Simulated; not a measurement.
**SiNi3: the effect of functional**

SiNi3:

```
Ni Si
1.0
     3.56546    0.00000    0.00000
     0.00000    3.56546    0.00000
     0.00000    0.00000    3.56546
Ni Si
3 1
Direct
  0.50000 0.50000 0.00000
  0.50000 0.00000 0.50000
  0.00000 0.50000 0.50000
  0.00000 0.00000 0.00000
```

The cell isn't the ideal one: volume scaled by 1.02.

Alike in all runs:

```yaml
Program: an electronic-structure code
Task: single point
Potentials_or_basis: all-electron LAPW, scalar-relativistic
Basis_error_allowed: 0.002 eV/atom
k_mesh: 8 × 8 × 8
Occupations: fermi-dirac, width 0.05 eV
Spin: collinear spin, ferromagnetic start
Starting_moments: "[1.0, 1.0, 1.0, 0.0] μB"
```

| functional | cutoff | pressure (GPa) | moment (μB) |
| --- | --- | --- | --- |
| LDA | 279 eV (chosen from the basis error) | -23.2 | 0.00 |
| PBEsol | 278 eV (chosen from the basis error) | ? | ? |
| r2SCAN | 278 eV (chosen from the basis error) | -16.8 | 0.19 |

Task: What does the run with functional PBEsol give?

Result: Pressure -17.3 GPa; moment 0.00 μB.

Caveats: the starting moments weren't kept.

Wall times with 4 atoms in the input: PBEsol single point, 17 s; LDA single point, 17 s; r2SCAN single point, 35 s. They ran on 4 threads of Arm Neoverse V1. This isn't a like-for-like benchmark. The hosts were shared with other jobs. The program was a development build.
